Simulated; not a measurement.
This input for NbC was spoiled on purpose:

```yaml
crystal:
  lattice:
    - [0.0, 2.2424845985, 2.2424845985]
    - [2.2424845985, 0.0, 2.2424845985]
    - [2.2424845985, 2.2424845985, 0.0]
  atoms:
    - { symbol: Nb, position: [0.0, 0.0, 0.0] }
    - { symbol: C, position: [0.5, 0.5, 0.5] }
basis:
  ecutwfc: 420
  ecutrho_ratio: 4
kpoints:
  mp_grid: { grid: [14, 14, 14] }
hamiltonian:
  xc: pbe
scf:
  occupations: { method: gaussian, width: 0.05 }
  max_iter: 5
output:
  forces: true
  stress: true
magnetization:
  noncollinear: true
  spin_orbit: true
```

Launched as:
```sh
dft run input.yaml --threads 4 --pin off --max-ram 7168MiB --backend cpu --events-out ev --progress --plain --runs-dir out
```

Task: What is wrong with it?

Result: Too few SCF iterations. Against the sound input: scf.max_iter: 5.

What the program printed:

SCF trace (energy estimate counted from the last row):
```
iteration   ΔE (eV)  density residual (eV)  M (μB)
        1    -2.247                 9.15e0  0.00e0
        2    -0.620                 2.66e0  0.00e0
        3  -2.5e-03                6.11e-2  0.00e0
        4  -1.6e-03                1.01e-2  0.00e0
        5     0.000                2.47e-4  0.00e0
```

```
Error: did not converge after 5 iterations: dr2 = 2.47e-4 (threshold 1.00e-7), under the density mixer `msr1`, which `scf.mixing.algorithm: auto` chose by the deck's other keys (type `scf.mixing.algorithm: msr1` to keep it); raise `scf.max_iter`, which need not help a stalled SCF, or adjust the mixing (`scf.mixing`) or, under a smearing, its width (`scf.occupations.width`, in either direction: another width is another result); this SCF holds its density and magnetisation to the symmetry operations that it keeps, and cannot end on a state that breaks one of them: if the state sought breaks one, re-run with `crystal.symmetry.detect: false`, without `crystal.symmetry.time_reversal: true`, on a non-collinear deck whose state breaks time reversal, with `crystal.symmetry.time_reversal: false` beside it (there exact exchange or a DFT+U term alone can polarise the run; a magnetic state wants starting …
```

The run ended without convergence. It ran for 1.9 s on 4 threads of Arm Neoverse V1, with other jobs on the host, peak memory 0.4 GiB. The run before the change (PBE with spin–orbit coupling, 420 eV, 14×14×14 mesh) gave:

```tsv
run	P (GPa)	gap on the mesh (eV)	cell moment (μB)	largest force component (eV/Å)
sound	0.0	metal	0.00 (no moment typed)	0.000
```

The chain of runs began from a cell as deposited in COD, expanded in volume.
